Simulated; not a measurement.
# NiTe$_{2}$: how the axes shrink under pressure

NiTe$_{2}$, P-3m1, a = 3.841 Å, c = 5.117 Å. The structure is a COD entry; whether it is the stable form wasn't checked. The program: PBE+D3(BJ), PAW, 420 eV, Γ-centred 12×12×8 mesh on 3 atoms, Gaussian smearing 0.10 eV; no spin polarisation. Cell and atoms are relaxed at each pressure, and no other structure is tried, so the rows at high pressure may lie past a change of phase. y = 100 ln(c/c0) with c0 = 5.1168 Å, so nearly a change in per cent. The pressures are the targets, met within 0.06 GPa.

```tsv
P (GPa)	y	100 ln(a/a0)
-1.0	?	?
0.0	0.00	0.00
1.0	-0.81	-0.32
4.0	-2.57	-1.21
12.0	-5.83	-3.14
25.0	-9.02	-5.60
50.0	-12.92	-8.88
90.0	-16.86	-12.42
```

Problem. Fit y = c1 P + c2 P² to the other rows, give the linear compressibility along c, and predict the missing y.

Solution. Least squares on the rows shown. y = −0.40421 P + 0.0024471 P². The linear compressibility along c is −c1/100 = 4.04 per TPa, against 2.46 along a from the same fit to the last column (its missing entry is 0.35): the crystal is softer along c at low pressure. The runs next to zero pressure give 8.85 and 3.22, so a parabola over the whole range misstates the start. With a term in P³ added, the coefficient of P becomes -0.5609, 39 % more, which shows how far this figure hangs on the form. At P = -1.0 the fit asked for gives 0.41. The run gave 1.02, so the fit is 0.61 too low, within the rms miss on the fitted rows (0.87): the form describes this series only roughly. The parabola turns at P = 82.6, between the two outer rows, which can neither show nor exclude a turn there.

Spin polarisation was left out, and a magnetic state may lie lower. The mesh isn't the same in all rows (12×12×8, 15×15×10).

Time and hardware: 8 of the runs behind this (inputs of 3 atoms) took 80 s to 2.3 min of wall time each (median 1.7 min), on one thread of Arm Neoverse V1 (where recorded). For example: PBE+D3(BJ) cell relaxation, 1.8 min. Some hosts were shared, and the program was a development build.
